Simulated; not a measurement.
**Vacancy hop by nudged elastic band: HfRu**

The input file (plane waves):

```yaml
crystal:
  lattice:
    - [6.536876, 0.0, 0.0]
    - [0.0, 6.536876, 0.0]
    - [0.0, 0.0, 6.536876]
  atoms:
    - { symbol: Ru, position: [0.24865243, 0.25140496, 0.25249832] }
    - { symbol: Hf, position: [-0.00660624, -0.00072709, 0.00012073] }
    - { symbol: Ru, position: [0.24922681, 0.2518505, 0.74862482] }
    - { symbol: Hf, position: [0.00016049, -0.0050015, 0.49927664] }
    - { symbol: Ru, position: [0.25306943, 0.74214213, 0.24798536] }
    - { symbol: Hf, position: [-0.00271071, 0.5030032, -0.00373915] }
    - { symbol: Ru, position: [0.24262163, 0.75280042, 0.7478013] }
    - { symbol: Hf, position: [0.0002125, 0.4973676, 0.49636357] }
    - { symbol: Ru, position: [0.74837715, 0.24689291, 0.24837999] }
    - { symbol: Hf, position: [0.50211096, 0.00535784, -0.00245003] }
    - { symbol: Ru, position: [0.74991348, 0.25712119, 0.75206274] }
    - { symbol: Hf, position: [0.49815445, -0.00603039, 0.50162709] }
    - { symbol: Ru, position: [0.74752647, 0.75184218, 0.25113728] }
    - { symbol: Hf, position: [0.49436176, 0.50143258, -0.0041665] }
    - { symbol: Ru, position: [0.75165731, 0.75231359, 0.74638485] }
kpoints:
  mp_grid: { grid: [2, 2, 2] }
magnetization:
  spin_polarized: false
scf:
  occupations: { method: fermi_dirac, width: 0.1 }
hamiltonian:
  pseudopotentials: { kind: paw }
  xc: pbe
basis:
  ecutwfc: 420
neb:
  images: 5
  relax_end_points: true
  climbing: true
  f_tol: 0.05
  max_iterations: 40
  order_check: false
  final_atoms:
    - { symbol: Ru, position: [0.24865243, 0.25140496, 0.25249832] }
    - { symbol: Hf, position: [-0.00660624, -0.00072709, 0.00012073] }
    - { symbol: Ru, position: [0.24922681, 0.2518505, 0.74862482] }
    - { symbol: Hf, position: [0.00016049, -0.0050015, 0.49927664] }
    - { symbol: Ru, position: [0.25306943, 0.74214213, 0.24798536] }
    - { symbol: Hf, position: [-0.00271071, 0.5030032, -0.00373915] }
    - { symbol: Ru, position: [0.24262163, 0.75280042, 0.7478013] }
    - { symbol: Hf, position: [0.0002125, 0.4973676, 0.49636357] }
    - { symbol: Ru, position: [0.74837715, 0.24689291, 0.24837999] }
    - { symbol: Hf, position: [0.50211096, 0.00535784, -0.00245003] }
    - { symbol: Ru, position: [0.74991348, 0.25712119, 0.75206274] }
    - { symbol: Hf, position: [0.49807723, -0.49787125, 0.50195301] }
    - { symbol: Ru, position: [0.74752647, 0.75184218, 0.25113728] }
    - { symbol: Hf, position: [0.49436176, 0.50143258, -0.0041665] }
    - { symbol: Ru, position: [0.75165731, 0.75231359, 0.74638485] }
```

Launch command:

```bash
dft run input.yaml --threads 4 --pin off --max-ram 8192MiB --backend cpu --events-out ev --progress --plain --runs-dir out
```

Origin of the cell: a database entry, scaled a little.

The cell is 2×2×2 cells of HfRu with one Hf taken out; atom 12 (Hf) hops into the empty site, 3.21 Å away before the end points are relaxed. All atoms were shaken by about 0.02 Å first.

Output (shortened):

```
Warning: neb: disabling space-group detection — the band's intermediate images generally break the endpoint symmetry, so no spatial operation reduces the k-mesh or symmetrises the density, ex […]
Pseudopotentials: kind: paw
Pseudopotential: Ru, paw, valence charge 16, recommended cutoff 420 eV (normal), Ru.paw
Pseudopotential: Hf, paw, valence charge 26, recommended cutoff 420 eV (normal), Hf.paw
Functional definition: PBE
  exchange = pbe_x(kappa = kappa, mu = beta*pi^2/3)
  correlation = pbe_c(beta = beta)
parallel-image band execution: 2 concurrent image workers
NEB image 0
Crystal: 15 atoms, lattice volume = 279.326 Å³
Basis set: ecut = 420 eV, 5449 PW (Γ), exchange–correlation on 90×90×90 points (8 copies of the dense FFT grid, shifted against one another)
Bands: 186, of which v1, the nominal top of the filled ones, is band 155 counted from 1 (154 counted from 0)
[… 6 lines left out …]
Initial density: superposition of atomic densities (neutral atoms: chi_scale 0, normalization atom), corrected by the library's trained network
Functional: x = pbe(κ = 0.804, μ = 0.219515), c = pbe(β = 0.066725)
SCF iter   1: F=—  HF=-157085.934089 eV  Δρ=1.23e-2  dr2=6.63e-1  defer=4
SCF iter   2: F=—  HF=-157086.012917 eV  Δρ=1.75e-2  dr2=1.34e0  defer=39
SCF iter   3: F=—  HF=-157085.852762 eV  Δρ=3.91e-3  dr2=6.38e-2  defer=39
[… 2 lines left out …]
SCF iter   6: F=—  HF=-157085.844053 eV  Δρ=6.78e-5  dr2=1.55e-5  defer=21
SCF iter   7: F=—  HF=-157085.844052 eV  Δρ=2.47e-5  dr2=2.92e-6  defer=21
SCF iter   8: F=-157085.844052 eV  HF=-157085.844052 eV  Δρ=5.45e-6  dr2=8.74e-8
NEB iter   1: max|band force component| = 2.600e0 eV/Å  barrier→ = 3.7847 eV  barrier← = 3.7847 eV  Δτ_max = 0.2000 Å  (65 SCF iters)
NEB iter   2: max|band force component| = 3.335e0 eV/Å  barrier→ = 3.5892 eV  barrier← = 3.5892 eV  Δτ_max = 0.1003 Å  (49 SCF iters)
NEB iter   3: max|band force component| = 1.150e0 eV/Å  barrier→ = 2.4887 eV  barrier← = 2.4887 eV  Δτ_max = 0.0764 Å  (45 SCF iters)
NEB iter   4: max|band force component| = 2.182e-1 eV/Å  barrier→ = 2.3531 eV  barrier← = 2.3531 eV  CI = image 3  Δτ_max = 0.0148 Å  (40 SCF iters)
NEB iter   5: max|band force component| = 6.743e-2 eV/Å  barrier→ = 2.3414 eV  barrier← = 2.3414 eV  CI = image 3  Δτ_max = 0.0061 Å  (33 SCF iters)
NEB iter   6: max|band force component| = 3.428e-2 eV/Å  barrier→ = 2.3409 eV  barrier← = 2.3409 eV  CI = image 3  Δτ_max = 0.0000 Å  (31 SCF iters)
--- NEB band (7 images, 6 band iterations, 263 SCF iterations, 51 more in tests of the images' electronic states and relaxations of end points) ---
  forward barrier  = 2.340899 eV
  backward barrier = 2.340899 eV
  lagrangian_above_aufbau_ev (what the smearing adds, to first order; not taken off the barriers): saddle image -0.196491 eV, end points -0.181995 and -0.181991 eV
  climbing image's point = of an order that was not read
  energies are F+E_penalty+E_count in eV, relative to image 0
  image     s (Å)  Δ vs image 0  max|band force component| (eV/Å)
      0    0.0000      0.000000                                 —
      1    0.5506      0.539051                          1.884e-2
      2    1.1011      1.705275                          3.426e-2
  *   3    1.6514      2.340899                          1.650e-2
      4    2.2018      1.705304                          3.428e-2
      5    2.7523      0.539098                          1.885e-2
      6    3.3029      0.000000                                 —
```

The converged band:

```csv
image,path over all atoms (Å),ΔF (eV),Hf x,y,z (Å)
0,0.00,0.000,3.26,0.00,3.26
1,0.55,0.539,3.26,-0.53,3.26
2,1.10,1.705,3.26,-1.07,3.26
3,1.65,2.341,3.26,-1.63,3.26
4,2.20,1.705,3.26,-2.19,3.26
5,2.75,0.539,3.26,-2.74,3.26
6,3.30,0.000,3.26,-3.26,3.26
```

Relaxed start, forces in eV/Å:

```xyz
15
Lattice="6.537 0.000 0.000 0.000 6.537 0.000 0.000 0.000 6.537" Properties=species:S:1:pos:R:3:forces:R:3 pbc="T T T" image=0
Ru    1.611    1.622    1.613    0.000    0.000    0.000
Hf   -0.010    0.001   -0.008    0.000    0.000   -0.001
Ru    1.611    1.622    4.908    0.000    0.000    0.000
Hf   -0.010    0.001    3.261   -0.001    0.000    0.000
Ru    1.611    4.917    1.613    0.000    0.000    0.000
Hf   -0.010    3.269   -0.008    0.000    0.000    0.000
Ru    1.611    4.917    4.908    0.000    0.000    0.000
Hf   -0.010    3.269    3.261    0.000    0.000    0.000
Ru    4.906    1.622    1.613    0.000    0.000    0.000
Hf    3.258    0.001   -0.008    0.001    0.000    0.000
Ru    4.906    1.622    4.908    0.000    0.000    0.000
Hf    3.258    0.001    3.261    0.000    0.000    0.000
Ru    4.906    4.917    1.613    0.001    0.000    0.000
Hf    3.258    3.269   -0.008    0.000    0.000    0.000
Ru    4.906    4.917    4.908    0.000    0.000    0.000
```

Highest image (3), forces in eV/Å:

```xyz
15
Lattice="6.537 0.000 0.000 0.000 6.537 0.000 0.000 0.000 6.537" Properties=species:S:1:pos:R:3:forces:R:3 pbc="T T T" image=3
Ru    1.648    1.637    1.651    0.008    0.000    0.008
Hf   -0.010    0.109   -0.008    0.000   -0.016    0.000
Ru    1.648    1.637    4.871    0.008    0.000   -0.008
Hf   -0.010    0.013    3.261    0.000    0.004    0.000
Ru    1.478    4.905    1.481   -0.002    0.000   -0.002
Hf   -0.010    3.164   -0.008    0.000    0.016    0.000
Ru    1.478    4.905    5.041   -0.002    0.000    0.002
Hf   -0.010    3.261    3.261    0.000   -0.004    0.000
Ru    4.868    1.637    1.651   -0.008    0.000    0.008
Hf    3.258    0.013   -0.008    0.000    0.004    0.000
Ru    4.868    1.637    4.871   -0.008    0.000   -0.008
Hf    3.258   -1.632    3.261    0.000    0.000    0.000
Ru    5.038    4.905    1.481    0.002    0.000   -0.002
Hf    3.258    3.261   -0.008    0.000   -0.004    0.000
Ru    5.038    4.905    5.041    0.002    0.000    0.002
```

Relaxed end, forces in eV/Å:

```xyz
15
Lattice="6.537 0.000 0.000 0.000 6.537 0.000 0.000 0.000 6.537" Properties=species:S:1:pos:R:3:forces:R:3 pbc="T T T" image=6
Ru    1.611    1.652    1.613    0.000    0.000    0.000
Hf   -0.010    0.004   -0.008    0.000    0.000    0.000
Ru    1.611    1.652    4.908   -0.001    0.000    0.000
Hf   -0.010    0.004    3.261    0.000    0.000   -0.001
Ru    1.611    4.894    1.613    0.000    0.000    0.000
Hf   -0.010    3.273   -0.008    0.001    0.000    0.000
Ru    1.611    4.894    4.908    0.000    0.000    0.000
Hf   -0.010    3.273    3.261    0.000    0.000    0.000
Ru    4.906    1.652    1.613    0.000    0.000    0.000
Hf    3.258    0.004   -0.008    0.000    0.000    0.000
Ru    4.906    1.652    4.908    0.000    0.000    0.000
Hf    3.258   -3.264    3.261    0.000    0.000    0.000
Ru    4.906    4.894    1.613    0.000    0.000    0.000
Hf    3.258    3.273   -0.008    0.000    0.000    0.001
Ru    4.906    4.894    4.908    0.000   -0.001    0.000
```

Barrier of this path: 2.34 eV forwards, 2.34 eV backwards, after 6 band iterations.

Caveats: no moments, though an odd count or open d shells may carry them; no spin-orbit coupling, though heavy elements are present; the k mesh is coarse if the cell is a metal; a small cell with a neutral vacancy and no spin, whose shape can make like sites unlike; the cell is held at a rescaled volume, and strain moves barriers; the hop was drawn among near neighbours and need not be the easiest path; few images and a loose tolerance, and neither the top nor the ends were tested for their order.

It ran for 7.2 min on 4 threads of Intel(R) Xeon(R) Platinum 8259CL CPU @ 2.50GHz (Skylake/Cascade Lake), with other jobs on the host, peak memory 2.2 GiB, from the program's own first density.
